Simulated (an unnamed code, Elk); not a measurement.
**Band table of Y**

```
CELL_PARAMETERS angstrom
0.00000 2.48500 2.48500
2.48500 0.00000 2.48500
2.48500 2.48500 0.00000
ATOMIC_POSITIONS crystal
Y 0.00000 0.00000 0.00000
```

The cell is COD entry 1534898, as deposited and not checked against the literature; nothing was relaxed.

Method: DFT, PBE, all-electron APW+lo, Dirac cores, scalar-relativistic bands in Elk 11.2.3 with local patches.

Settings: a Γ-centred 11×11×11 k mesh, Fermi–Dirac smearing of 0.0272 eV, R·Kmax = 8 on the mean sphere radius, lmax = 10, no spin polarisation; the unnamed code's LAPW agrees with Elk's plain run of this crystal in finding no gap (where the two part, Elk's levels and gaps are left out).

Path points, in fractions of the reciprocal vectors: Γ (0.000, 0.000, 0.000), X (0.500, 0.000, 0.500), U (0.625, 0.250, 0.625), K (0.375, 0.375, 0.750), L (0.500, 0.500, 0.500), W (0.500, 0.250, 0.750). Levels in eV from the Fermi level; bands 5 to 12, counted from the lowest band of the run. The gap is zero.

```
# k(1/Å) point b5 b6 b7 b8 b9 b10 b11 b12
0.000 Γ -4.81 1.84 1.84 1.84 4.01 4.01 9.36 12.93
0.060 - -4.79 1.82 1.86 1.86 3.97 4.01 9.41 12.85
0.120 - -4.73 1.74 1.89 1.89 3.88 4.03 9.55 12.66
0.181 - -4.63 1.62 1.95 1.95 3.73 4.07 9.79 12.46
0.241 - -4.49 1.46 2.03 2.03 3.53 4.12 10.11 12.28
0.301 - -4.32 1.27 2.13 2.13 3.30 4.18 10.50 12.16
0.361 - -4.11 1.06 2.26 2.26 3.03 4.26 10.95 12.09
0.421 - -3.88 0.85 2.41 2.41 2.75 4.35 11.46 12.09
0.482 - -3.63 0.64 2.46 2.58 2.58 4.45 12.00 12.14
0.542 - -3.36 0.42 2.19 2.78 2.78 4.55 12.23 12.57
0.602 - -3.08 0.22 1.94 3.00 3.00 4.66 12.37 12.93
0.662 - -2.80 0.02 1.73 3.23 3.23 4.78 12.53 12.57
0.722 - -2.55 -0.16 1.57 3.49 3.49 4.90 12.12 12.12
0.783 - -2.32 -0.33 1.48 3.78 3.78 5.02 11.62 11.62
0.843 - -2.14 -0.48 1.46 4.08 4.08 5.13 11.09 11.09
0.903 - -2.01 -0.61 1.53 4.39 4.39 5.24 10.55 10.55
0.963 - -1.93 -0.72 1.65 4.72 4.72 5.35 10.03 10.03
1.023 - -1.89 -0.82 1.83 5.07 5.07 5.43 9.52 9.52
1.084 - -1.88 -0.89 2.01 5.40 5.40 5.51 9.05 9.05
1.144 - -1.88 -0.94 2.18 5.56 5.71 5.71 8.64 8.64
1.204 - -1.89 -0.98 2.29 5.59 5.95 5.95 8.35 8.35
1.264 X -1.89 -0.99 2.33 5.60 6.04 6.04 8.23 8.23
1.320 - -1.87 -0.98 2.30 5.54 6.03 6.09 8.14 8.32
1.376 - -1.83 -0.94 2.21 5.36 5.99 6.22 7.92 8.55
1.432 - -1.76 -0.89 2.08 5.12 5.93 6.43 7.61 8.89
1.488 - -1.66 -0.83 1.91 4.85 5.85 6.69 7.28 9.29
1.544 - -1.55 -0.75 1.73 4.57 5.74 6.95 7.00 9.75
1.599 - -1.41 -0.66 1.53 4.30 5.61 6.65 7.35 10.23
1.655 - -1.25 -0.58 1.34 4.04 5.46 6.39 7.72 10.37
1.711 U -1.09 -0.52 1.16 3.79 5.30 6.19 8.11 10.27
1.771 - -1.03 -0.49 1.09 3.67 5.27 6.20 8.21 10.20
1.830 - -0.95 -0.45 0.98 3.50 5.28 6.32 8.24 10.13
1.890 - -0.86 -0.39 0.84 3.31 5.29 6.52 8.19 10.07
1.949 - -0.77 -0.33 0.69 3.14 5.31 6.77 8.06 10.03
2.009 - -0.70 -0.25 0.56 3.02 5.32 7.05 7.87 10.03
2.069 - -0.66 -0.19 0.46 2.96 5.33 7.34 7.62 10.03
2.128 - -0.66 -0.19 0.46 2.96 5.33 7.34 7.62 10.03
2.188 - -0.70 -0.25 0.56 3.02 5.32 7.05 7.87 10.03
2.247 - -0.77 -0.33 0.69 3.14 5.31 6.77 8.06 10.03
2.307 - -0.86 -0.39 0.84 3.31 5.29 6.52 8.19 10.07
2.366 - -0.95 -0.45 0.98 3.50 5.28 6.32 8.24 10.13
2.426 - -1.03 -0.49 1.09 3.67 5.27 6.20 8.21 10.20
2.485 K -1.09 -0.52 1.16 3.79 5.30 6.19 8.11 10.27
2.546 - -0.89 -0.48 0.98 3.55 5.10 6.06 8.56 10.11
2.607 - -0.69 -0.49 0.81 3.33 4.90 6.02 9.03 9.91
2.668 - -0.61 -0.43 0.66 3.14 4.68 6.08 9.50 9.68
2.729 - -0.74 -0.21 0.54 2.99 4.46 6.21 9.46 9.98
2.790 - -0.93 0.02 0.45 2.86 4.23 6.36 9.29 10.46
2.851 - -1.18 0.27 0.38 2.77 4.00 6.45 9.23 10.94
2.912 - -1.46 0.34 0.53 2.71 3.78 6.41 9.35 11.42
2.973 - -1.76 0.33 0.78 2.68 3.56 6.22 9.62 11.88
3.034 - -2.07 0.35 1.03 2.68 3.34 5.93 9.95 12.05
3.095 - -2.39 0.40 1.27 2.72 3.14 5.60 10.23 12.36
3.156 - -2.71 0.47 1.50 2.78 2.94 5.25 10.40 12.89
3.217 - -3.02 0.57 1.70 2.76 2.86 4.92 10.52 12.64
3.278 - -3.32 0.69 1.87 2.59 2.97 4.62 10.63 12.22
3.339 - -3.60 0.84 1.99 2.44 3.10 4.38 10.77 11.78
3.400 - -3.87 0.99 2.06 2.31 3.24 4.20 10.95 11.33
3.461 - -4.10 1.16 2.07 2.19 3.40 4.08 10.89 11.18
3.522 - -4.31 1.33 2.05 2.08 3.55 4.02 10.48 11.47
3.582 - -4.48 1.49 2.00 2.00 3.69 4.00 10.11 11.79
3.643 - -4.62 1.63 1.93 1.94 3.82 3.99 9.80 12.15
3.704 - -4.73 1.75 1.88 1.89 3.92 4.00 9.56 12.51
3.765 - -4.79 1.82 1.85 1.86 3.98 4.00 9.41 12.81
3.826 Γ -4.81 1.84 1.84 1.84 4.01 4.01 9.36 12.93
3.884 - -4.79 1.82 1.85 1.85 3.99 3.99 9.40 12.81
3.942 - -4.73 1.76 1.88 1.88 3.96 3.96 9.54 12.50
3.999 - -4.64 1.66 1.92 1.92 3.92 3.92 9.75 12.12
4.057 - -4.52 1.53 1.98 1.98 3.87 3.87 10.02 11.73
4.114 - -4.36 1.39 2.03 2.03 3.82 3.82 10.30 11.39
4.172 - -4.18 1.23 2.09 2.09 3.78 3.78 10.42 11.26
4.230 - -3.97 1.08 2.13 2.13 3.78 3.78 10.25 11.48
4.287 - -3.74 0.93 2.14 2.14 3.82 3.82 9.95 11.80
4.345 - -3.50 0.79 2.13 2.13 3.91 3.91 9.65 12.07
4.403 - -3.26 0.68 2.09 2.09 4.06 4.06 9.37 12.14
4.460 - -3.01 0.60 2.03 2.03 4.23 4.23 9.12 11.97
4.518 - -2.78 0.54 1.97 1.97 4.44 4.44 8.90 11.59
4.575 - -2.58 0.53 1.90 1.90 4.66 4.66 8.71 11.13
4.633 - -2.40 0.54 1.83 1.83 4.89 4.89 8.56 10.63
4.691 - -2.27 0.59 1.77 1.77 5.11 5.11 8.46 10.16
4.748 - -2.16 0.65 1.73 1.73 5.30 5.30 8.40 9.74
4.806 - -2.09 0.72 1.69 1.69 5.45 5.45 8.39 9.39
4.863 - -2.06 0.76 1.67 1.67 5.55 5.55 8.40 9.15
4.921 L -2.04 0.78 1.66 1.66 5.59 5.59 8.42 9.06
4.981 - -2.02 0.75 1.64 1.68 5.58 5.61 8.39 9.12
5.040 - -1.96 0.68 1.59 1.73 5.56 5.67 8.33 9.29
5.100 - -1.86 0.56 1.51 1.82 5.52 5.78 8.22 9.56
5.160 - -1.73 0.42 1.40 1.94 5.46 5.92 8.09 9.92
5.219 - -1.57 0.26 1.27 2.08 5.39 6.09 7.96 10.33
5.279 - -1.37 0.09 1.12 2.26 5.30 6.29 7.82 10.77
5.338 - -1.16 -0.08 0.98 2.45 5.21 6.51 7.70 11.17
5.398 - -0.93 -0.24 0.83 2.64 5.13 6.74 7.61 11.47
5.457 - -0.70 -0.39 0.70 2.81 5.09 6.98 7.53 11.23
5.517 - -0.52 -0.46 0.57 2.92 5.13 7.21 7.49 10.72
5.577 - -0.63 -0.24 0.47 2.95 5.28 7.43 7.47 10.17
5.636 - -0.72 -0.04 0.39 2.92 5.50 7.50 7.63 9.60
5.696 - -0.78 0.13 0.33 2.85 5.76 7.58 7.79 9.05
5.755 - -0.82 0.24 0.29 2.80 5.97 7.75 7.89 8.56
5.815 W -0.84 0.28 0.28 2.77 6.05 7.93 7.93 8.26
5.873 - -0.87 0.07 0.50 2.83 6.05 7.78 8.05 8.25
5.930 - -0.96 -0.12 0.72 2.99 6.05 7.60 8.14 8.25
5.987 - -1.08 -0.29 0.96 3.25 6.05 7.40 8.20 8.23
6.045 - -1.23 -0.45 1.19 3.56 6.05 7.19 8.22 8.24
6.102 - -1.38 -0.59 1.43 3.92 6.05 6.96 8.21 8.26
6.160 - -1.52 -0.71 1.66 4.31 6.04 6.73 8.20 8.26
6.217 - -1.65 -0.81 1.87 4.69 6.04 6.52 8.20 8.26
6.275 - -1.75 -0.88 2.06 5.04 6.05 6.33 8.20 8.25
6.332 - -1.83 -0.94 2.20 5.33 6.05 6.18 8.21 8.24
6.390 - -1.87 -0.97 2.30 5.53 6.05 6.08 8.23 8.23
6.447 X -1.89 -0.99 2.33 5.60 6.04 6.04 8.23 8.23
```

Wall-clock times: unnamed code, 5 s on one thread (processor not recorded). The unnamed code was a development build.
